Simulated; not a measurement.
**CaZn₂Sb₂ (P-3m1), comparing deformations**

Method: DFT PBE, scalar-relativistic, plane waves, PAW. The runs took a 420 eV cutoff, a Γ-centred 12×12×8 mesh and Gaussian smearing (0.15 eV). No spin polarisation. Energies are free energies at this smearing, counted from the undisturbed cell; pressure is positive in compression.

Zero of the scan (relaxed at this level; it needn't be the usual structure):

```yaml
crystal:
  lattice:
    - [4.49107, 0.00000, 0.00000]
    - [-2.24554, 3.88938, 0.00000]
    - [0.00000, 0.00000, 7.47441]
  atoms:
    - { symbol: Ca, position: [0.00000, 0.00000, 0.00000] }
    - { symbol: Zn, position: [0.33333, 0.66667, 0.63321] }
    - { symbol: Zn, position: [0.66667, 0.33333, 0.36679] }
    - { symbol: Sb, position: [0.33333, 0.66667, 0.25708] }
    - { symbol: Sb, position: [0.66667, 0.33333, 0.74292] }
```

The cell is strained by ε times a Voigt pattern (xx, yy, zz, yz, xz, xy; engineering shear) with fractional coordinates fixed. τ = (1/V0) dE/dε comes from the stress tensor. Of each scan, only the three points used here are listed.

| pattern | ε | τ (GPa) |
| --- | --- | --- |
| (0, 0, 0, 0, 0, 1) | -0.0300 | -1.052 |
| (0, 0, 0, 0, 0, 1) | 0.0000 | 0.000 |
| (0, 0, 0, 0, 0, 1) | 0.0150 | 0.527 |
| (0, 0, 1, 0, 0, 0) | -0.0200 | -1.90 |
| (0, 0, 1, 0, 0, 0) | 0.0000 | -0.05 |
| (0, 0, 1, 0, 0, 0) | 0.0100 | 0.76 |

Problem. Which constants do the scans give, and which deformation costs least for the same size of strain tensor?

Solution. The slope dτ/dε at zero (parabola through three points) is pᵀCp: (0, 0, 0, 0, 0, 1) gives C66 = 35 GPa; (0, 0, 1, 0, 0, 0) gives C33 = 85 GPa. The size of the strain tensor, ε:ε, is ε² times 0.5, 1.0. Per unit of it the stiffnesses are 70, 85 GPa, so (0, 0, 0, 0, 0, 1) is the softest of these: at ε:ε = (1 %)² the quadratic term costs 0.57 meV/atom against 0.69 for the stiffest. These are clamped-ion values.

Forces appear on the atoms along this scan, and letting them relax would lower the energy and soften the response. In a metal these slopes depend on the k mesh and the smearing.

Run times: 11 of the runs behind this (PBE single point; inputs of 5 atoms) needed 31 s to 2.5 min of wall time each (median 36 s), on one thread (processor not recorded). The program was a development build.
